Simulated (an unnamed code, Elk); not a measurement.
Files that Elk wrote for LuHg, in atomic units. Computed with Elk 11.2.3 with local patches, DFT, PBE, all-electron APW+lo, Dirac cores, scalar-relativistic bands.

```
CELL_PARAMETERS angstrom
3.60700 0.00000 0.00000
0.00000 3.60700 0.00000
0.00000 0.00000 3.60700
ATOMIC_POSITIONS crystal
Lu 0.50000 0.50000 0.50000
Hg 0.00000 0.00000 0.00000
```

The cell is COD entry 1523433, as deposited and not checked against the literature; nothing was relaxed.

Numerical set-up: a Γ-centred 8×8×8 k mesh, Fermi–Dirac smearing of 0.0816 eV, R·Kmax = 8 on the mean sphere radius, lmax = 10, no spin polarisation; the unnamed code's LAPW agrees with Elk's plain run of this crystal in finding no gap (where the two part, Elk's levels and gaps are left out).

LINENGY.OUT

```
Species : 1 (Lu), atom : 1
 APW functions :
  l = 0, energy derivative = 0 :   0.1500000000    
  l = 1, energy derivative = 0 :   0.1500000000    
  l = 2, energy derivative = 0 :   0.1500000000    
  l = 3, energy derivative = 0 :   0.1500000000    
  l = 4, energy derivative = 0 :   0.1500000000    
  l = 5, energy derivative = 0 :   0.1500000000    
  l = 6, energy derivative = 0 :   0.1500000000    
  l = 7, energy derivative = 0 :   0.1500000000    
  l = 8, energy derivative = 0 :   0.1500000000    
  l = 9, energy derivative = 0 :   0.1500000000    
  l = 10, energy derivative = 0 :   0.1500000000    
 local-orbital functions :
  l.o. = 1, l = 0, energy derivative = 0 :   0.1500000000    
  l.o. = 1, l = 0, energy derivative = 1 :   0.1500000000    
  l.o. = 2, l = 1, energy derivative = 0 :   0.1500000000    
  l.o. = 2, l = 1, energy derivative = 1 :   0.1500000000    
  l.o. = 3, l = 2, energy derivative = 0 :   0.1500000000    
  l.o. = 3, l = 2, energy derivative = 1 :   0.1500000000    
  l.o. = 4, l = 3, energy derivative = 0 :   0.1500000000    
  l.o. = 4, l = 3, energy derivative = 1 :   0.1500000000    
  l.o. = 5, l = 3, energy derivative = 0 :   0.1500000000    
  l.o. = 5, l = 3, energy derivative = 0 :   0.9019151664E-01
  l.o. = 6, l = 0, energy derivative = 0 :   0.1500000000    
  l.o. = 6, l = 0, energy derivative = 0 :   -1.794703309    
  l.o. = 7, l = 1, energy derivative = 0 :   0.1500000000    
  l.o. = 7, l = 1, energy derivative = 0 :  -0.7108389942    
  l.o. = 8, l = 3, energy derivative = 0 :   0.1500000000    
  l.o. = 8, l = 3, energy derivative = 1 :   0.1500000000    
  l.o. = 8, l = 3, energy derivative = 2 :   0.1500000000    
Species : 2 (Hg), atom : 1
 APW functions :
  l = 0, energy derivative = 0 :   0.1500000000    
  l = 1, energy derivative = 0 :   0.1500000000    
  l = 2, energy derivative = 0 :   0.1500000000    
  l = 3, energy derivative = 0 :   0.1500000000    
  l = 4, energy derivative = 0 :   0.1500000000    
  l = 5, energy derivative = 0 :   0.1500000000    
  l = 6, energy derivative = 0 :   0.1500000000    
  l = 7, energy derivative = 0 :   0.1500000000    
  l = 8, energy derivative = 0 :   0.1500000000    
  l = 9, energy derivative = 0 :   0.1500000000    
  l = 10, energy derivative = 0 :   0.1500000000    
 local-orbital functions :
  l.o. = 1, l = 0, energy derivative = 0 :   0.1500000000    
  l.o. = 1, l = 0, energy derivative = 1 :   0.1500000000    
  l.o. = 2, l = 1, energy derivative = 0 :   0.1500000000    
  l.o. = 2, l = 1, energy derivative = 1 :   0.1500000000    
  l.o. = 3, l = 2, energy derivative = 0 :   0.1500000000    
  l.o. = 3, l = 2, energy derivative = 1 :   0.1500000000    
  l.o. = 4, l = 1, energy derivative = 0 :   0.1500000000    
  l.o. = 4, l = 1, energy derivative = 0 :   -2.058049617    
  l.o. = 5, l = 2, energy derivative = 0 :   0.1500000000    
  l.o. = 5, l = 2, energy derivative = 0 :   0.4154960027E-01
```

EVALCORE.OUT

```
Species :    1 (Lu), atom :    1
 n =  1, l =  0, k =  1 :   -2320.842873    
 n =  2, l =  0, k =  1 :   -394.4535377    
 n =  2, l =  1, k =  1 :   -376.4306858    
 n =  2, l =  1, k =  2 :   -335.3579172    
 n =  3, l =  0, k =  1 :   -89.05094709    
 n =  3, l =  1, k =  1 :   -81.08801085    
 n =  3, l =  1, k =  2 :   -72.32682311    
 n =  3, l =  2, k =  2 :   -58.82982817    
 n =  3, l =  2, k =  3 :   -56.91726855    
 n =  4, l =  0, k =  1 :   -17.37496157    
 n =  4, l =  1, k =  1 :   -14.13373737    
 n =  4, l =  1, k =  2 :   -12.14037819    
 n =  4, l =  2, k =  2 :   -6.816542065    
 n =  4, l =  2, k =  3 :   -6.452620095    
Species :    2 (Hg), atom :    1
 n =  1, l =  0, k =  1 :   -3051.646039    
 n =  2, l =  0, k =  1 :   -540.1033756    
 n =  2, l =  1, k =  1 :   -518.0882494    
 n =  2, l =  1, k =  2 :   -446.4949692    
 n =  3, l =  0, k =  1 :   -127.8773874    
 n =  3, l =  1, k =  1 :   -117.9840520    
 n =  3, l =  1, k =  2 :   -102.1249454    
 n =  3, l =  2, k =  2 :   -85.78960233    
 n =  3, l =  2, k =  3 :   -82.39226433    
 n =  4, l =  0, k =  1 :   -27.83163387    
 n =  4, l =  1, k =  1 :   -23.59297753    
 n =  4, l =  1, k =  2 :   -19.76352199    
 n =  4, l =  2, k =  2 :   -12.84787319    
 n =  4, l =  2, k =  3 :   -12.13400461    
 n =  4, l =  3, k =  3 :   -3.234928505    
 n =  4, l =  3, k =  4 :   -3.080726112    
 n =  5, l =  0, k =  1 :   -3.957661445
```

**Question.** The reference level, the Fermi level, lies at 0.29459 Ha. How far below it, in eV, is the 2p1/2 level of the first atom?

**Answer.** 10251.2 eV.

Wall time with 2 atoms in the input: unnamed code, 53 s, on one thread (processor not recorded). Time covers all that its run computed. The unnamed code was a development build.
